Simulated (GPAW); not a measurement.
GeSe:

```
CELL_PARAMETERS angstrom
10.79000 0.00000 0.00000
0.00000 3.82000 0.00000
0.00000 0.00000 4.38000
ATOMIC_POSITIONS crystal
Se 0.14800 0.25000 0.50300
Se 0.64800 0.25000 0.99700
Se 0.35200 0.75000 0.00300
Se 0.85200 0.75000 0.49700
Ge 0.87900 0.25000 0.10600
Ge 0.37900 0.25000 0.39400
Ge 0.62100 0.75000 0.60600
Ge 0.12100 0.75000 0.89400
```

* Program: GPAW 26.7.0
* Task: relaxation of cell and atoms
* Functional: PBE
* Dispersion: D4
* Potentials or basis: GPAW PAW data sets (gpaw-data 1.2.1)
* Cutoff: 600 eV
* Basis: pw
* k mesh: 2 × 4 × 4
* Occupations: fermi-dirac, width 0.05 eV
* Spin: no spin polarisation

At the start: pressure 0.5 GPa; volume 22.57 Å³/atom.

How do energy, volume and symmetry change on relaxing?

Over 17 steps the energy falls by 6.9 meV/atom and the volume is 22.20 Å³/atom (-1.6 %); space group Pnma (No. 62, to 0.05 Å).

Step by step:
```
step  energy change (eV)  largest force (eV/Å)  pressure (GPa)  volume (Å³)
   1              0.0000                0.2517            0.52       180.53
   2             -0.0061                0.2117            0.39       180.60
   3             -0.0209                0.0242           -0.25       180.94
   4             -0.0216                0.0317           -0.31       180.94
   5             -0.0232                0.0581           -0.41       180.84
   6             -0.0275                0.0923           -0.47       180.51
   7             -0.0347                0.1453           -0.44       179.67
   8             -0.0431                0.1590           -0.21       178.43
   9             -0.0490                0.1113            0.14       177.44
  10             -0.0509                0.0602            0.30       177.25
  11             -0.0517                0.0498            0.30       177.34
  12             -0.0527                0.0329            0.24       177.50
  13             -0.0534                0.0193            0.12       177.62
  14             -0.0537                0.0305            0.03       177.62
  15             -0.0541                0.0357           -0.02       177.58
  16             -0.0547                0.0393           -0.05       177.56
  17             -0.0556                0.0440           -0.07       177.58
```

Final structure:
```
CELL_PARAMETERS angstrom
10.80929 0.00005 -0.00003
0.00002 3.91353 0.00003
-0.00001 0.00005 4.19793
ATOMIC_POSITIONS crystal
Se 0.14273 0.24999 0.49256
Se 0.64273 0.25003 0.00744
Se 0.35727 0.74997 0.99256
Se 0.85727 0.75001 0.50744
Ge 0.87812 0.24997 0.10133
Ge 0.37812 0.25001 0.39868
Ge 0.62188 0.74999 0.60132
Ge 0.12188 0.75003 0.89867
```

Caveat: the k mesh is coarse; the real-space grid changes only in steps as the cell moves.

The PBE+D4 cell relaxation behind this (8 atoms in its input) needed 21 min of wall time on one thread of Arm Neoverse V1. The host was shared with other jobs, which can slow a run.
